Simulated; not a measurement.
**MgAl2S4: field gradients at two levels of theory**

Cell: a COD entry, its atoms then relaxed with PBE in this cell.

Space group Pnma (No. 62); a = 12.5110, b = 7.2200, c = 5.9210 Å.

| site | Wyckoff | site symmetry | x | y | z |
| --- | --- | --- | --- | --- | --- |
| Mg | 4c | .m. | 0.2653 | 0.2500 | 0.9986 |
| Al5 | 4c | .m. | 0.0851 | 0.2500 | 0.4097 |
| Al9 | 4a | -1 | 0.0000 | 0.0000 | 0.0000 |
| S13 | 8d | 1 | 0.1588 | 0.0037 | 0.2387 |
| S21 | 4c | .m. | 0.4251 | 0.2500 | 0.2712 |
| S25 | 4c | .m. | 0.0844 | 0.2500 | 0.7877 |

One atom of each set is listed.

First run. Computed with an electronic-structure code: DFT, PBE, plane waves and PAW, scalar-relativistic, 420 eV cutoff, Γ-centred 3×4×5 k-points, Fermi–Dirac smearing 0.02 eV.

```
site  V_zz (10²¹ V/m²)     η
  Mg             -0.11  0.44
 Al5              0.90  0.38
 Al9             -0.49  0.81
 S13             -4.06  0.38
 S21             -0.70  0.15
 S25             -5.57  0.93
```

Second run. The same atoms and settings, except that the functional is r2SCAN and the cutoff is 500 eV.

(1) What does the second run give?

## Answers

(1) 

```tsv
site	V_zz	η	change of V_zz
Mg	-0.091	0.54	+0.02
Al5	0.90	0.39	0.00
Al9	-0.51	0.76	-0.02
S13	-4.07	0.41	-0.01
S21	-0.84	0.12	-0.14
S25	-5.49	0.90	+0.08
```

The largest change of V_zz is on S21, from -0.70 to -0.84. In per cent, |V_zz| changes by 0 on Al, -1 to +20 on S (all sites that start above 0.5).

For the second run: With these PAW files V_zz is typically within 2 to 3 % of all-electron values, but misses above 10 % occur on Al.

Of two timed runs behind this (inputs of 28 atoms), the shorter needed 78 s of wall time and the longer 89 s, on one thread of AMD EPYC 9R45 (Zen 5). Launch command: `dft run input.yaml --threads 1 --pin off --max-ram 3072MiB --backend cpu --events-out ev --progress --plain --runs-dir out`. The hosts were shared, so the times are rough. The program was a development build.
